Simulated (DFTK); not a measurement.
Here is a DFTK 0.8.2 calculation.

Contents of run.jl:

```julia
using DFTK
using PseudoPotentialData
using Unitful, UnitfulAtomic
using LinearAlgebra, Printf
include("save.jl")
disable_threading()

lines     = readlines("POSCAR")
lattice   = austrip(1u"Å") * parse(Float64, lines[2]) * hcat([parse.(Float64, split(l)) for l in lines[3:5]]...)
symbols   = vcat([fill(Symbol(s), parse(Int, n)) for (s, n) in zip(split(lines[6]), split(lines[7]))]...)
positions = [parse.(Float64, split(l)[1:3]) for l in lines[9:8+length(symbols)]]
pseudopotentials = PseudoFamily("cp2k.nc.sr.pbe.v0_1.semicore.gth")
elements = Dict(s => ElementPsp(s, pseudopotentials) for s in unique(symbols))
atoms    = [elements[s] for s in symbols]

build_model(lattice, positions; symmetries=true) =
    model_DFT(lattice, atoms, positions;
              functionals=PBEsol(),
              temperature=austrip(0.05u"eV"),
              smearing=Smearing.FermiDirac(),
              symmetries)
Ecut  = 82.0  # hartree
kgrid = [9, 9, 9]
tol   = 1e-6
to_GPa = ustrip(uconvert(u"GPa", 1u"hartree/bohr^3"))

model = build_model(lattice, positions)
basis = PlaneWaveBasis(model; Ecut, kgrid)
display(basis)
scfres = self_consistent_field(basis;
                               tol,
                               nbandsalg=AdaptiveBands(model; n_bands_converge=13))
display(scfres.energies)
@printf "Fermi level: %.6f eV\n" ustrip(auconvert(u"eV", something(scfres.εF, NaN)))
forces = compute_forces_cart(scfres)
println("Forces (eV/Å)")
for (s, f) in zip(symbols, forces)
    @printf "%-3s %12.6f %12.6f %12.6f\n" s ustrip.(auconvert.(u"eV/Å", f))...
end
stress = compute_stresses_cart(scfres)
println("Stress (GPa)")
display(round.(stress * to_GPa; digits=4))
println("Levels at the first k-point (eV): ", round.(ustrip.(auconvert.(u"eV", scfres.eigenvalues[1][1:scfres.n_bands_converge])); digits=4))
save_scf!(scfres; forces, stress)

points = Dict("G" => [0.0, 0.0, 0.0], "K" => [0.375, 0.375, 0.75], "L" => [0.5, 0.5, 0.5], "U" => [0.625, 0.25, 0.625], "W" => [0.5, 0.25, 0.75], "X" => [0.5, 0.0, 0.5])
segments = [("G", "X", 7), ("X", "W", 4), ("W", "K", 3), ("K", "G", 7), ("G", "L", 6), ("L", "U", 4), ("U", "W", 3), ("W", "L", 5), ("L", "K", 4), ("U", "X", 3)]
kcoords = vcat([[points[a] + t * (points[b] - points[a]) for t in range(0, 1, n)] for (a, b, n) in segments]...)
bands = compute_bands(scfres, ExplicitKpoints(kcoords); n_bands=15, tol=1e-5)
for (k, ε) in zip(bands.basis.kpoints, bands.eigenvalues)
    @printf "%d %8.4f %8.4f %8.4f " k.spin k.coordinate...
    println(join([@sprintf("%9.4f", e) for e in ustrip.(auconvert.(u"eV", ε .- scfres.εF))]))
end
results["band_energies"] = rows(bands.eigenvalues); results["band_kpoints"] = rows(kcoords)
```

POSCAR

```
HfN
1.0
    0.0000000000      2.2560000000      2.2560000000
    2.2560000000      0.0000000000      2.2560000000
    2.2560000000      2.2560000000      0.0000000000
Hf N
1 1
Direct
    0.0000000000      0.0000000000      0.0000000000
    0.5000000000      0.5000000000      0.5000000000
```

Potentials or basis: cp2k.nc.sr.pbe.v0_1.semicore.gth (PBE, GTH).

Command:

```bash
$ julia --threads=1 run.jl  # save.jl only writes the numbers to a file and isn't shown; printed stress counts tension as positive; times include loading and compiling
```

(1) Predict the pressure.

(2) What does it give for the band gap on the k mesh?

## Answers

(1) -6.0 GPa.

(2) none (metal or under the smearing width).

Caveat: GTH potentials come without recommended cutoffs, and this one wasn't checked for convergence; the potentials were made for another functional, which shifts forces and pressure; spin-orbit coupling is left out, which moves the levels of the heavy elements.

Timing: a run of the PBEsol band structure behind this (2 atoms in its input) needed 5.1 min of wall time on one thread of Intel Xeon Platinum 8259CL (Skylake/Cascade Lake). The host was shared with other jobs, which can slow a run.
